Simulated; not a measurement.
Runs of the program on LaGe3Rh. The structure is tetragonal, space group I4mm (No. 107). Conventional cell: a = 4.432 Å, b = 4.432 Å, c = 10.101 Å, α = 90.00°, β = 90.00°, γ = 90.00°. Around La (site symmetry 4mm) lie 12 Ge at 3.23 to 3.46 Å and 5 Rh at 3.43 to 3.53 Å. Rh (site symmetry 4mm) has 5 Ge at 2.41 to 2.45 Å as nearest neighbours. Ge (site symmetry 4mm) is surrounded by 1 Rh at 2.41 Å and 4 Ge at 2.73 Å. Ge (site symmetry 2mm) has 2 Rh at 2.45 Å and 2 Ge at 2.73 Å as nearest neighbours. The cell is a database's computed one.

| level | pressure (GPa) | relaxed volume (Å³/atom) | largest force (eV/Å) |
| --- | --- | --- | --- |
| BLYP+D4 | 0.0 | (b) | - |
| revPBE+D4 | 0.0 | 19.46 | - |
| RPBE+D3(BJ) | 0.0 | (a) | 0.01 |
| BLYP+D3(BJ) | 0.0 | 19.75 | - |
| RPBE+D4 | 0.0 | 19.45 | 0.01 |

Alike in all rows: task relaxation of cell and atoms; potentials or basis built-in PAW; no spin polarisation; cell relaxed; k mesh 9 × 9 × 9; cutoff (eV) 420; smearing fermi-dirac 0.05 eV.

Estimate the missing entries.

(a) 16.40; (b) 20.11.

Caveats: the plane-wave basis is chosen anew once the cell has moved, so the energies of steps on either side of that aren't comparable; the PAW data sets come from PBE, with cores solved anew for the run's functional, which leaves a small shift of forces and pressure; pairwise dispersion overbinds metals, which lowers pressure and volume (some runs); the volume moved by over 15 % (some runs).

Wall-clock times with 5 atoms in the input: BLYP+D3(BJ) cell relaxation, 35 s; RPBE+D4 cell relaxation, 36 s; revPBE+D4 cell relaxation, 41 s; BLYP+D4 cell relaxation, 43 s; RPBE+D3(BJ) cell relaxation, 52 s. They ran on 2 threads of Intel Xeon 6975P-C (Granite Rapids). The times give a sense of scale, and aren't a controlled comparison. The hosts were shared, and the program was a development build.
